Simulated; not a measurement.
# ScIn₂: what symmetry allows forces and stress to be

```
CELL_PARAMETERS angstrom
2.28600 -7.02034 0.13405
2.28600 7.02034 0.13405
0.26753 0.00000 4.89582
ATOMIC_POSITIONS crystal
Sc 0.84496 0.15504 0.50000
Sc 0.15258 0.84742 0.50000
In 0.67455 0.32545 0.00000
In 0.32375 0.67625 0.00000
In 0.50285 0.49715 0.50000
In 0.00131 0.99869 0.00000
```

These are results of an electronic-structure code, DFT PBE, scalar-relativistic, plane waves, PAW, not measurements.

Plane waves to 420 eV, a k mesh through Γ of 8×8×6 on the computed 6-atom cell and Gaussian smearing (0.10 eV); no spin polarisation.

This distorted cell has space group C2, with 2 operations.

Problem. Without a calculation: in which directions can each atom feel a force?

Solution. A force must be left unchanged by every operation that keeps its atom in place, so it lies in the space that those operations leave fixed. Atoms that the group maps onto each other feel forces of one size.
```csv
atom,site symmetry,operations at the site,equivalent to atom,allowed force (Cartesian)
Sc1,2,2,1,"along (0.00, 1.00, 0.00)"
Sc2,2,2,2,"along (0.00, 1.00, 0.00)"
In3,2,2,3,"along (0.00, 1.00, 0.00)"
In4,2,2,4,"along (0.00, 1.00, 0.00)"
In5,2,2,5,"along (0.00, 1.00, 0.00)"
In6,2,2,6,"along (0.00, 1.00, 0.00)"
```

That leaves 6 independent force components of 18, tied by 1 condition that the forces sum to zero, so 5 remain. A relaxation in this cell that keeps the symmetry moves the atoms in these directions alone.

Problem. And the stress tensor?

Solution. It must be invariant under the point group, which leaves 4 independent components: yz, xy vanish.

Problem. Do the computed values obey this?

Solution. Yes. Forces (eV/Å):
```
Sc1  0.000 -0.029  0.000
Sc2  0.000 -0.162  0.000
In3  0.000 -0.106  0.000
In4  0.000  0.029  0.000
In5  0.000  0.160  0.000
In6  0.000  0.108  0.000
```

Stress (GPa, compression positive, xx yy zz yz xz xy): -3.67 -4.72 -6.42 0.00 -2.26 0.00. The program imposes the same operations on density, forces and stress, so this confirms the analysis and is no independent test of the calculation.

The PBE single point behind this (6 atoms in its input) needed 58 s on one thread (processor not recorded). The program was a development build.
